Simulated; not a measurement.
# Relaxation of HCl, step by step

The computed numbers are results of PBE, scalar-relativistic (no spin polarisation) in a plane-wave PAW code at 420 eV, Γ-centred 12×12×12 mesh, 0.05 eV Gaussian smearing; PAW files: the program's generated set soft_2.

The chain of runs began from a cell as deposited in COD, expanded in volume. The relaxation changed the space group from Fmmm to I4/mmm (read at 0.02 Å), so the results may not describe the measured structure.

```yaml
crystal:
  lattice:
    - [0.0, 2.6838871085, 2.8644851195]
    - [2.5233555431, 0.0, 2.8644851195]
    - [2.5233555431, 2.6838871085, 0.0]
  atoms:
    - { symbol: H, position: [0.0, 0.0, 0.0] }
    - { symbol: Cl, position: [0.5, 0.5, 0.5] }
basis:
  ecutwfc: 420
  ecutrho_ratio: 4
kpoints:
  mp_grid: { grid: [12, 12, 12] }
hamiltonian:
  xc: pbe
scf:
  occupations: { method: gaussian, width: 0.05 }
output:
  forces: true
  stress: true
  eigenvalues: true
relax:
  f_tol: 0.01
  max_steps: 60
  cell: { stress_tol: 0.04 }
```

Launched as:
```sh
dft run input.yaml --threads 4 --pin off --max-ram 7168MiB --backend cpu --events-out ev --progress --plain --runs-dir out
```

Positions (Å) and forces (eV/Å) at the first step:

```xyz
2
Lattice="0.000 2.684 2.864 2.523 0.000 2.864 2.523 2.684 0.000" Properties=species:S:1:pos:R:3:forces:R:3 pbc="T T T"
H     0.000    0.000    0.000    0.000    0.000    0.000
Cl    2.523    2.684    2.864    0.000    0.000    0.000
```

Where does the relaxation end?

After 26 further evaluations the energy is 1262.7 meV/atom lower and the largest force component 0.000 eV/Å; space group I4/mmm.
```xyz
2
Lattice="0.000 4.110 4.110 1.539 0.000 4.110 1.539 4.110 0.000" Properties=species:S:1:pos:R:3 pbc="T T T"
H     0.000    0.000    0.000
Cl    1.539    4.110    4.110
```

The course:

```csv
step,E − E(end) (meV/atom),largest force component (eV/Å),P (GPa),a (Å),b (Å),c (Å),accepted
1,1262.65,0.000,-9.14,3.925,3.817,3.684,yes
2,1137.49,0.000,-9.22,3.838,3.702,3.543,yes
3,1017.87,0.000,-8.80,3.777,3.601,3.416,yes
4,901.43,0.000,-7.85,3.744,3.517,3.308,yes
5,775.41,0.000,-6.37,3.739,3.445,3.221,yes
6,633.48,0.000,-4.47,3.761,3.387,3.158,yes
7,483.15,0.000,-1.40,3.797,3.337,3.110,yes
8,328.77,0.000,2.99,3.871,3.306,3.097,yes
9,220.83,0.000,9.98,3.986,3.300,3.121,yes
10,152.60,0.000,7.97,4.143,3.373,3.232,yes
11,99.75,0.000,3.16,4.309,3.477,3.362,yes
12,63.97,0.000,1.87,4.494,3.590,3.479,yes
13,42.45,0.000,0.99,4.681,3.706,3.598,yes
14,32.28,0.000,0.35,4.864,3.819,3.718,yes
15,30.69,0.000,0.03,4.969,3.882,3.791,yes
16,30.69,0.000,0.00,4.977,3.885,3.798,yes
17,14.75,0.000,0.63,4.977,3.885,3.798,yes
18,8.26,0.000,0.28,5.156,3.995,3.921,yes
19,4.93,0.000,0.16,5.331,4.102,4.041,yes
20,4.03,0.000,0.09,5.438,4.165,4.117,yes
21,3.86,0.000,0.02,5.538,4.225,4.190,yes
22,3.88,0.000,0.00,5.551,4.232,4.199,yes
23,0.98,0.000,0.09,5.551,4.232,4.199,yes
24,0.60,0.000,0.03,5.678,4.308,4.291,yes
25,0.66,0.000,0.00,5.784,4.371,4.368,yes
26,0.73,0.000,0.00,5.812,4.388,4.389,yes
27,0.00,0.000,0.00,5.812,4.388,4.389,yes
```

Late in the path the plane-wave basis is renewed for the changed cell, which shifts energy and pressure at the same geometry (Pulay error), so rows before the renewal hold an offset.

Step 15 in full:

```xyz
2
Lattice="0.000 3.464 3.563 1.540 0.000 3.563 1.540 3.464 0.000" Properties=species:S:1:pos:R:3:forces:R:3 pbc="T T T"
H     0.000    0.000    0.000    0.000    0.000    0.000
Cl    1.540    3.464    3.563    0.000    0.000    0.000
```

Run time: 34 s on 4 threads of Arm Neoverse V2 (shared host), peak memory 0.44 GiB.

